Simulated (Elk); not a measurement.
## ZnO (P6_3mc): ground state

Method: LDA, all-electron APW+lo in Elk 11.2.3 with local patches, scalar-relativistic.

The species files are Elk's own with the sphere radii set to O 1.46, Zn 1.95 bohr.

Command:

```sh
OMP_NUM_THREADS=1 elk
```

Input:

```
tasks
  0

xctype
  3

rgkmax
  7.5

gmaxvr
  14.0

lmaxapw
  9

lmaxo
  7

lmaxi
  2

nrmtscf
  1.5

lradstp
  4

nempty
  5

epspot
  1e-06

epsengy
  0.0001

maxscl
  150

swidth
  0.001

sppath
  './'

avec
  6.14030221454 0.00000000000 0.00000000000
  -3.07015110728 5.31765770470 0.00000000000
  0.00000000000 0.00000000000 9.83736429450

atoms
  2
  'Zn.in'
  2
  0.333333333333 0.666666666667 0.500000000000   0.000 0.000 0.000
  0.666666666667 0.333333333333 0.000000000000   0.000 0.000 0.000
  'O.in'
  2
  0.666666666667 0.333333333333 0.379010000000   0.000 0.000 0.000
  0.333333333333 0.666666666667 0.879010000000   0.000 0.000 0.000

ngridk
  8 8 4
```

Output:

```
| Elk code version 11.2.3 |

All units are atomic (Hartree, Bohr, etc.)

| Ground-state run starting from atomic densities |

Lattice vectors :
   6.140302215       0.000000000       0.000000000
  -3.070151107       5.317657705       0.000000000
   0.000000000       0.000000000       9.837364295

Reciprocal lattice vectors :
   1.023269717      0.5907850464      -0.000000000
   0.000000000       1.181570093       0.000000000
   0.000000000      -0.000000000      0.6387061736

Unit cell volume      :    321.2098686
Brillouin zone volume :   0.7722372121

Muffin-tin inner radius fraction :   0.1000000000E-01

Nuclei treated as point charges

Species : 1 (Zn)
 parameters loaded from : Zn.in
 name : zinc
 nuclear charge    :   -30.00000000
 electronic charge :    30.00000000
 atomic mass :    119233.3130
 muffin-tin radius :    1.950000000
 number of radial points in muffin-tin :    749
 inner part over the whole radius :   0.9322076519E-02
 number on inner part of muffin-tin    :    529
 approximate nuclear radius :   0.7484757725E-04
 number of mesh points to nuclear radius :    271
 atomic positions (lattice), magnetic fields (Cartesian) :
  1 :   0.00000000  0.00000000  0.00000000    0.00000000  0.00000000  0.00000000
  2 :   0.33333333  0.66666667  0.50000000    0.00000000  0.00000000  0.00000000

Species : 2 (O)
 parameters loaded from : O.in
 name : oxygen
 nuclear charge    :   -8.000000000
 electronic charge :    8.000000000
 atomic mass :    29165.12205
 muffin-tin radius :    1.460000000
 number of radial points in muffin-tin :    449
 inner part over the whole radius :   0.9366456474E-02
 number on inner part of muffin-tin    :    309
 approximate nuclear radius :   0.5115538663E-04
 number of mesh points to nuclear radius :    141
 atomic positions (lattice), magnetic fields (Cartesian) :
  1 :   0.33333333  0.66666667  0.87901000    0.00000000  0.00000000  0.00000000
  2 :   0.00000000  0.00000000  0.37901000    0.00000000  0.00000000  0.00000000

Total number of atoms per unit cell :    4
Total muffin-tin volume :    88.19088112
 ratio of muffin-tin to unit cell volume :   0.2745584421

Spin treatment :
 spin-unpolarised

Number of Bravais lattice symmetries :   24
Number of crystal symmetries         :   12
Crystal has no inversion symmetry
Complex Hermitian eigensolver will be used

k-point grid :      8     8     4
k-point offset :    0.000000000       0.000000000       0.000000000
k-point set is reduced with full crystal symmetry group
Total number of k-points :       40

Muffin-tin radius times maximum |G+k| :    7.500000000
 using average radius
Maximum |G+k| for APW functions       :    4.398826979
Maximum (1/2)|G+k|²                   :    9.674839398
Maximum |G| for potential and density :    14.00000000
Constant for pseudocharge density :    7
 order of it for each species :   14  14
 order of it for pair densities of each species (exact exchange by exxq0 0: 15) :   14   7
Radial integration step length :    4

G-vector grid sizes :     28    28    45
Number of G-vectors :    14917

Maximum angular momentum used for
 APW functions            :    9
 outer part of muffin-tin :    7
 inner part of muffin-tin :    2

Total nuclear charge    :   -76.00000000
Total core charge       :    28.00000000
Total valence charge    :    48.00000000
Total excess charge     :    0.000000000
Total electronic charge :    76.00000000

Effective Wigner radius, rₛ :    1.002987590

Number of empty states         :     20
Total number of valence states :     45
Total number of core states    :     28

Third-order local-orbitals added for an l without core states : T
Total number of local-orbitals :     60

Exchange-correlation functional :      3     0     0
 Perdew-Wang/Ceperley-Alder, Phys. Rev. B 45, 13244 (1992)
 gradient requirement :    0
 local density approximation (LDA)

Smearing type :    3
 Fermi-Dirac
Smearing width :   0.1000000000E-02
Effective electronic temperature (K) :    315.7750248

Mixing type :    3
 Broyden mixing, J. Phys. A: Math. Gen. 17, L317 (1984)

Kohn-Sham potential initialised from atomic data

| Self-consistent loop started |

| Loop number : 1 |

Energies :
 Fermi                       :     0.35936818890131E-01
 sum of occupied eigenvalues :     -2133.0577917113
 electron kinetic            :      3800.3826954332
 core electron kinetic       :      3338.2458332198
 Coulomb                     :     -7382.9845251295
 Coulomb potential           :     -5725.2531219921
 nuclear-nuclear             :     -556.30620488884
 electron-nuclear            :     -7941.3355524060
 Hartree                     :      1114.6572321654
 Madelung                    :     -4520.3579641334
 xc potential                :     -208.18736515232
 exchange                    :     -147.97860066621
 correlation                 :     -6.4952541579969
 electron entropic           :    -0.20706480043673E-11
 total energy                :     -3737.0756845205

Density of states at Fermi energy :   0.1000116793E-06
 (states/Hartree/unit cell)

Estimated indirect band gap :   0.5754226394E-01
 from k-point 1 to k-point 1
Estimated direct band gap   :   0.5754226394E-01
 at k-point 1

Charges :
 core                        :    28.00000000
 valence                     :    48.00000000
 interstitial                :    5.929589925
 muffin-tins (core leakage)
  species : 1 (Zn)
   atom 1                    :    27.86369472     (  0.1249759176E-02)
   atom 2                    :    27.86369472     (  0.1249759176E-02)
  species : 2 (O)
   atom 1                    :    7.171510317     ( -0.2564686090E-06)
   atom 2                    :    7.171510317     ( -0.2564686090E-06)
 total in muffin-tins        :    70.07041008
 total calculated charge     :    75.99719898
 total charge                :    76.00000000
 error                       :   0.2801020952E-02

[... loops left out ...]

| Loop number : 16 |

Energies :
 Fermi                       :     0.15788604803772
 sum of occupied eigenvalues :     -2126.9870831790
 electron kinetic            :      3800.0817245192
 core electron kinetic       :      3338.3731698124
 Coulomb                     :     -7382.5510281636
 Coulomb potential           :     -5723.0993164814
 nuclear-nuclear             :     -556.30620488884
 electron-nuclear            :     -7942.5313682677
 Hartree                     :      1116.2865449929
 Madelung                    :     -4521.0013699229
 xc potential                :     -203.96949121676
 exchange                    :     -147.62848808039
 correlation                 :     -6.4770623066644
 electron entropic           :    -0.44099544571347E-09
 total energy                :     -3736.5748540319

Density of states at Fermi energy :   0.2979958874E-04
 (states/Hartree/unit cell)

Estimated indirect band gap :   0.2715677114E-01
 from k-point 1 to k-point 1
Estimated direct band gap   :   0.2715677114E-01
 at k-point 1

Charges :
 core                        :    28.00000000
 valence                     :    48.00000000
 interstitial                :    6.567429227
 muffin-tins (core leakage)
  species : 1 (Zn)
   atom 1                    :    28.05196482     (  0.1212923357E-02)
   atom 2                    :    28.05196482     (  0.1212923357E-02)
  species : 2 (O)
   atom 1                    :    6.664320563     ( -0.2504229313E-06)
   atom 2                    :    6.664320563     ( -0.2504229313E-06)
 total in muffin-tins        :    69.43257077
 total calculated charge     :    75.99730623
 total charge                :    76.00000000
 error                       :   0.2693771021E-02

| Self-consistent loop stopped |

Warning : core states of species 1 leak from the muffin-tin :   0.1212923357E-02

Wrote STATE.OUT
```

Self-consistency was reached.

It took 2.7 min on 1 thread of Arm Neoverse V1, on a shared host, peak memory 0.1 GiB.
